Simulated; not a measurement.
**Contact densities of MgRh against volume**

```
Mg Rh
1.0
     3.09920    0.00000    0.00000
     0.00000    3.09920    0.00000
     0.00000    0.00000    3.09920
Mg Rh
1 1
Direct
  0.00000 0.00000 0.00000
  0.50000 0.50000 0.50000
```

Atoms are numbered in the order listed.

Conventional cell: a = 3.099 Å, b = 3.099 Å, c = 3.099 Å, α = 90.00°, β = 90.00°, γ = 90.00°. Around Mg (atom 1) lie 8 Rh at 2.68 Å. Rh (atom 2) has 8 Mg at 2.68 Å as nearest neighbours.

The cell comes from COD entry 1539836, which wasn't checked; take it as a given geometry.

Spin polarisation is left out, and whether a magnetic state lies lower isn't shown here.

Level of theory: DFT, LDA, all-electron PAW with datasets made for the crystal, scalar-relativistic.

The runs use a Γ-centred 13×13×13 k mesh, Fermi–Dirac smearing of 0.05 eV, cutoff 260 eV (chosen by the program for this cell), no spin polarisation.

The contact density is the mean electron density over the nuclear volume; its changes follow the s electrons' response to bonding and compression. Changes below are taken from the unscaled cell, where it is 7721.97 e/Å³ at Mg1, 786608 e/Å³ at Rh2.

```json
{"V/V(cell)": "0.9400", "P (GPa)": "1.7", "Δρ(0) Mg1 (e/Å³)": "0.38", "Δρ(0) Rh2 (e/Å³)": "?"}
{"V/V(cell)": "0.9800", "P (GPa)": "-3.9", "Δρ(0) Mg1 (e/Å³)": "?", "Δρ(0) Rh2 (e/Å³)": "1.41"}
{"V/V(cell)": "1.0000", "P (GPa)": "-6.2", "Δρ(0) Mg1 (e/Å³)": "0.00", "Δρ(0) Rh2 (e/Å³)": "0.00"}
{"V/V(cell)": "1.0100", "P (GPa)": "-7.3", "Δρ(0) Mg1 (e/Å³)": "-0.06", "Δρ(0) Rh2 (e/Å³)": "?"}
{"V/V(cell)": "1.0400", "P (GPa)": "-10.2", "Δρ(0) Mg1 (e/Å³)": "-0.21", "Δρ(0) Rh2 (e/Å³)": "-2.69"}
```

(1) Fill in "Δρ(0) Mg1 (e/Å³)" for the row "0.9800".

(2) What belongs in the row "0.9400", column "Δρ(0) Rh2 (e/Å³)"?

(3) What belongs in the row "1.0100", column "Δρ(0) Rh2 (e/Å³)"?

The datasets are made afresh for each cell, so very small changes are uncertain.

Answers

(1) 0.12.

(2) 4.31.

(3) -0.68.

Timing: 5 timed runs behind this (inputs of 2 atoms) needed 5.6 to 16 s of wall time each (median 6.1 s), on one thread of Arm Neoverse V1 or Intel Xeon 6975P-C (Granite Rapids). Launch command: `dft run input.yaml --threads 1 --pin off --max-ram 3072MiB --backend cpu --events-out ev --progress --plain --runs-dir out`. The hosts were shared with other jobs. The program was a development build.
